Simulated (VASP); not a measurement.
TiW: single point with PBEsol

Crystal: TiW.

```xyz
2
Lattice="1.5699 -2.2515 0.0000 1.5699 2.2515 0.0000 0.0000 0.0000 4.4229" Properties=species:S:1:pos:R:3 pbc="T T T"
Ti    0.0000    0.0000    0.0000
W     1.5699    0.0000    2.2114
```

The cell comes from a database or a generator and needn't be the stable form of this composition.

The cell isn't the ideal one: relaxed again under DFT PBEsol, scalar-relativistic, plane waves, PAW.

| Item | Value |
| --- | --- |
| Program | VASP 6.6.1 |
| Task | single point |
| Functional | PBEsol |
| Potentials or basis | VASP PAW PBE potentials, release 64 (Ti_sv, W_sv) |
| Cutoff | 520 eV |
| k mesh | 16 × 16 × 10 |
| Occupations | gaussian, width 0.1 eV |
| Spin | no spin polarisation |

```
Pressure               : 0.1 GPa
Band gap on the k mesh : none (metal or under the smearing width)
```

Levels at points of the mesh, in eV from the Fermi level:
```tsv
k point	band 10	band 11	band 12	band 13	band 14	band 15	band 16	band 17
(0.00, 0.00, 0.00)	-4.17	-1.99	0.30	0.40	0.76	1.65	2.90	3.05
(0.50, 0.00, 0.00)	-2.38	-1.89	-1.39	-0.66	-0.05	2.68	2.74	3.54
(0.50, 0.50, 0.00)	-3.91	-3.36	-1.63	1.34	3.10	3.73	4.47	5.03
(0.00, 0.00, 0.50)	-4.13	-1.65	-0.88	0.20	0.45	2.27	2.47	2.54
(0.50, 0.00, 0.50)	-4.14	-2.05	-1.04	1.47	1.59	3.00	3.15	3.58
(0.50, 0.50, 0.50)	-2.91	-1.82	-1.25	0.31	1.18	1.29	1.92	4.52
```

Wall time 8 min on 1 thread of Intel(R) Xeon(R) Platinum 8559C (Emerald Rapids) (shared host), peak memory 0.37 GiB.

Caveat: the PAW data sets were made with another functional, which shifts forces and pressure a little. Spin-orbit coupling is left out, which matters for the levels of W.
